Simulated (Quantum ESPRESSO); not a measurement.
The system is ScTe.

```
Te Sc
1.0
     4.12200    0.00000    0.00000
    -2.06100    3.56976    0.00000
     0.00000    0.00000    6.73500
Te Sc
2 2
Direct
  0.66667 0.33333 0.75000
  0.33333 0.66667 0.25000
  0.00000 0.00000 0.50000
  0.00000 0.00000 0.00000
```

```yaml
Program: Quantum ESPRESSO 7.5
Task: single point
Functional: PBE
Potentials_or_basis: SSSP 1.3 efficiency PBE
Cutoff: 816 eV
Density_cutoff: 5987 eV
k_mesh: 8 × 8 × 4
Occupations: fermi-dirac, width 0.05 eV
Spin: no spin polarisation
```

On this cell: pressure 2.9 GPa; largest force under 0.003 eV/Å; band gap on the k mesh none (metal or under the smearing width).

The same run follows on a disturbed copy (atoms moved at random, drawn with an rms of 0.05 Å):

```
CELL_PARAMETERS angstrom
4.12200 0.00000 0.00000
-2.06100 3.56976 0.00000
0.00000 0.00000 6.73500
ATOMIC_POSITIONS crystal
Te 0.66142 0.33105 0.75545
Te 0.33520 0.66607 0.25036
Sc 0.00257 0.99213 0.49340
Sc 0.01068 0.01572 0.00298
```

Question: What changes?

Answer: The energy (extrapolated to zero smearing) moves by +9.6 meV/atom; pressure 3.1 GPa; largest force 0.537 eV/Å; band gap on the k mesh none (metal or under the smearing width).

Forces on the atoms (eV/Å):
```
Te   0.222  0.151 -0.331
Te   0.053  0.100 -0.002
Sc  -0.173  0.169  0.479
Sc  -0.102 -0.419 -0.146
```

Stress tensor (GPa, compression positive):
```
 2.63  0.20 -0.14
 0.20  2.45  0.11
-0.14  0.11  4.32
```

Of two timed runs behind this (PBE single point; inputs of 4 atoms), the shorter took 90 s of wall time and the longer 7 min, on one thread of Arm Neoverse V1. Launch command of the longer: `OMP_NUM_THREADS=1 pw.x -in pw.in > pw.out`. The hosts were shared with other jobs.
